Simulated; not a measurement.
This NiO2 structure is the end of a relaxation. The cell was found from a structure generator's guess, not taken from experiment.

Level of theory: DFT PBE, scalar-relativistic, plane waves, PAW. Cutoff 420 eV, Γ-centred mesh, Gaussian smearing, collinear spin.

```
Ni O
1.0
     3.32384    0.00000    0.00000
    -1.66192    2.87853    0.00000
     0.00000    0.00000    3.52902
Ni O
1 2
Direct
  0.00000 0.00000 0.50000
  0.33333 0.66667 0.50000
  0.00000 0.00000 0.00000
```

The zero of energy is the elements' standard structures at the same level (O₂ as a molecule); no fitted shifts are applied.

Question: Find its symmetry and describe it.

Answer: P-6m2 (No. 187). Conventional cell: a = 3.324 Å, c = 3.529 Å. Ni is surrounded by 2 O at 1.76 Å and 3 O at 1.92 Å; O on its first site is surrounded by 3 Ni at 1.92 Å; O on its second site has 2 Ni at 1.76 Å.

Question: What is its formation energy per atom?

Answer: −0.20 eV/atom.

Question: Is it a metal?

Answer: Yes, bands cross the Fermi level on the 18×18×14 mesh.

Question: Which magnetic moments does it keep?

Answer: 0.61 μB per atom net, the space between the atoms included; by site: Ni 0.8; O 0.3, 0.6 μB.

The last run used collinear spin, an 18×18×14 mesh (in the run's order of axes) for its 3-atom cell and Gaussian smearing of 0.10 eV. In such compounds of Ni a zero gap at this level may well be an artefact, since no Hubbard U is applied. The magnetic state reached may not be the lowest. A structure relaxed within its symmetry needn't be a true minimum. Another cell of NiO2 relaxed alike but without spin, in R-3m (a cell as deposited in COD), lies 0.51 eV/atom lower, so this cell isn't the stable form at this level.

Wall time of the runs with 3 atoms in the input, where recorded: PBE single point, 5.7 s; PBE cell relaxation (4 runs), 17 s to 4.2 min each. They ran on one thread of Arm Neoverse V2. Launch command: `dft run input.yaml --threads 1 --pin off --max-ram 2560MiB --backend cpu --events-out ev --progress --plain --runs-dir out`. Each time covers all that its run computed. The hosts were shared, so the times are rough. The program was a development build.
